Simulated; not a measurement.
MoAs2:

```
CELL_PARAMETERS angstrom
4.53498 -1.66230 0.00000
4.53498 1.66230 0.00000
-3.79927 0.00000 6.75334
ATOMIC_POSITIONS crystal
Mo 0.65403 0.65403 0.70233
Mo 0.34597 0.34597 0.29767
As 0.09710 0.09710 0.39484
As 0.90290 0.90290 0.60516
As 0.35432 0.35432 0.96833
As 0.64568 0.64568 0.03167
```

The cell is a database's computed one.

| Item | Value |
| --- | --- |
| Program | unnamed code |
| Task | single point |
| Functional | PBE |
| Potentials or basis | built-in PAW |
| Cutoff | 420 eV (not typed: the program's choice for these potentials) |
| k mesh | 9 × 9 × 4 |
| Occupations | fermi-dirac, width 0.05 eV |
| Spin | no spin polarisation |

On this cell: pressure 2.1 GPa; largest force 0.164 eV/Å; band gap on the k mesh none (metal or under the smearing width).

The same run follows on a disturbed copy (atoms moved at random, drawn with an rms of 0.05 Å):

```
CELL_PARAMETERS angstrom
4.53498 -1.66230 0.00000
4.53498 1.66230 0.00000
-3.79927 0.00000 6.75334
ATOMIC_POSITIONS crystal
Mo 0.66202 0.64412 0.69731
Mo 0.34496 0.34936 0.30289
As 0.09640 0.09075 0.39595
As 0.90567 0.90273 0.60565
As 0.35324 0.35485 0.97073
As 0.65455 0.62319 0.03006
```

Question: What changes?

Answer: The energy (extrapolated to zero smearing) moves by +12.6 meV/atom; pressure 2.3 GPa; largest force 0.936 eV/Å; band gap on the k mesh none (metal or under the smearing width).

Forces in eV/Å, atoms in the order of the input:
```
Mo  -0.164  0.271  0.881
Mo  -0.368 -0.338 -0.765
As   0.585  0.025 -0.182
As  -0.305 -0.090  0.083
As  -0.520 -0.191 -0.191
As   0.771  0.321  0.175
```

Stress tensor (GPa, compression positive):
```
 4.20 -0.33  0.88
-0.33  1.28 -0.46
 0.88 -0.46  1.49
```

Of two timed runs behind this (PBE single point; inputs of 6 atoms), the shorter needed 12 s of wall time and the longer 50 s, on 2 threads of Arm Neoverse V1. Launch command: `dft run input.yaml --threads 2 --pin off --max-ram 5120MiB --backend cpu --events-out ev --progress --plain --runs-dir out`. The hosts were shared, and the program was a development build.
